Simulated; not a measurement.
CaSi2:

```xyz
3
Lattice="3.8500 0.0000 0.0000 -1.9250 3.3342 0.0000 0.0000 0.0000 5.2000" Properties=species:S:1:pos:R:3 pbc="T T T"
Ca    0.0000    0.0000    0.0000
Si    1.9250    1.1114    3.1200
Si    0.0000    2.2228    2.0800
```

Measurements of this composition are mostly on another form, of space group No. 166.

* Program: an electronic-structure code
* Task: relaxation of cell and atoms
* Functional: BLYP
* Potentials or basis: built-in PAW
* Cutoff: 420 eV (not typed: the program's choice for these potentials)
* k mesh: 8 × 8 × 5
* Occupations: fermi-dirac, width 0.05 eV
* Spin: no spin polarisation

At the start: volume 22.25 Å³/atom.

Problem. Where does the relaxation end?

Solution. It ends after 6 steps and the volume is 22.60 Å³/atom (+1.6 %); space group P-3m1 (No. 164, to 0.05 Å).

Step by step:
```
step  energy change (eV)  largest force (eV/Å)  volume (Å³)
   1              0.0000                0.7222        66.75
   2             -0.0410                0.2843        69.91
   3             -0.0705                0.0094        68.33
   4             -0.0712                0.0155        67.95
   5             -0.0713                0.0004        67.80
   6             -0.0715                0.0003        67.80
```

Final structure:
```xyz
3
Lattice="3.9306 0.0000 0.0000 -1.9653 3.4040 0.0000 0.0000 0.0000 5.0672" Properties=species:S:1:pos:R:3 pbc="T T T"
Ca    0.0000    0.0000    0.0000
Si    1.9653    1.1347    2.9824
Si    0.0000    2.2693    2.0847
```

Caveat: the plane-wave basis is chosen anew once the cell has moved, so the energies of steps on either side of that aren't comparable; the PAW data sets come from PBE, with cores solved anew for the run's functional, which leaves a small shift of forces and pressure.

The BLYP cell relaxation behind this (3 atoms in its input) took 4.3 s of wall time on 2 threads of Intel Xeon Platinum 8488C (Sapphire Rapids), with a peak memory of 0.42 GiB. Command: `dft run input.yaml --threads 2 --pin off --max-ram 5632MiB --backend cpu --events-out ev --progress --plain --runs-dir out`. The host was shared, and the program was a development build.
